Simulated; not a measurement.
## GdIn: strain and displacement

```
CELL_PARAMETERS angstrom
3.79966 0.00000 0.00000
0.00000 3.79966 0.00000
0.00000 0.00000 3.79966
ATOMIC_POSITIONS crystal
Gd 0.00000 0.00000 0.00000
In 0.50000 0.50000 0.50000
```

Atom numbers follow the list: Gd1, In2.

Structure from Materials Project entry mp-21005 (possibly hypothetical), not relaxed further.

Where the f shell is localised, expect the real compound to differ from this run without U.

The magnetic state is the one reached from the start moments; no search over orders was made, so it needn't be the ground state.

No spin–orbit coupling, which matters for the heavy atoms here.

All numbers below come from DFT, PBEsol, all-electron PAW with datasets made for the crystal, scalar-relativistic.

Settings: a Γ-centred 9×9×9 k mesh, Fermi–Dirac smearing of 0.05 eV, cutoff 280 eV (chosen by the program for this cell), spin-polarised from start moments Gd1 7 μB.

The unchanged cell is at -2.36 GPa.

In a metal, stresses and small energies carry noise from the k mesh.

x, y and z are the Cartesian axes of the cell as listed; fractional coordinates follow a strain, and an engineering shear is twice the off-diagonal strain component.

**Question.** One change gave: energy change +8 meV/atom; stress change (xx, yy, zz, yz, xz, xy) 0.18, 0.18, 0.18, -1.03, -1.03, -1.03 GPa, compression positive; moment 7.20 → 7.21 μB. Which change was it?
A. z strained by -1 % at fixed volume
B. equal xy, yz and zx engineering shear strains of +3 %
C. atom 1 (Gd) moved by (0.0212, 0.0212, 0.0000) Å

**Answer.** B. For z strained by -1 % at fixed volume: energy change under 1 meV/atom; stress change (xx, yy, zz, yz, xz, xy) -0.09, -0.09, 0.19, 0.00, 0.00, 0.00 GPa, compression positive; moment 7.20 → 7.20 μB. For atom 1 (Gd) moved by (0.0212, 0.0212, 0.0000) Å: energy change under 1 meV/atom; stress change (xx, yy, zz, yz, xz, xy) 0.01, 0.01, 0.01, 0.00, 0.00, 0.01 GPa, compression positive; change of the force on Gd1 (-0.059, -0.059, 0.000) eV/Å; moment 7.20 → 7.20 μB.

**Question.** What force constant does this one finite step give for Gd1 along its displacement (all its periodic images move with it)?

**Answer.** k = −ΔF·u/|u|² = 2.80 eV/Å², so the force pulls the atom back.

Timing: 4 timed runs behind this (inputs of 2 atoms) took 35 s to 2.6 min of wall time each, on one thread of Arm Neoverse V1 (where recorded). Launch command of the longest: `dft run input.yaml --threads 1 --pin off --max-ram 3072MiB --backend cpu --events-out ev --progress --plain --runs-dir out`. Some hosts were shared, so the times are rough. The program was a development build.
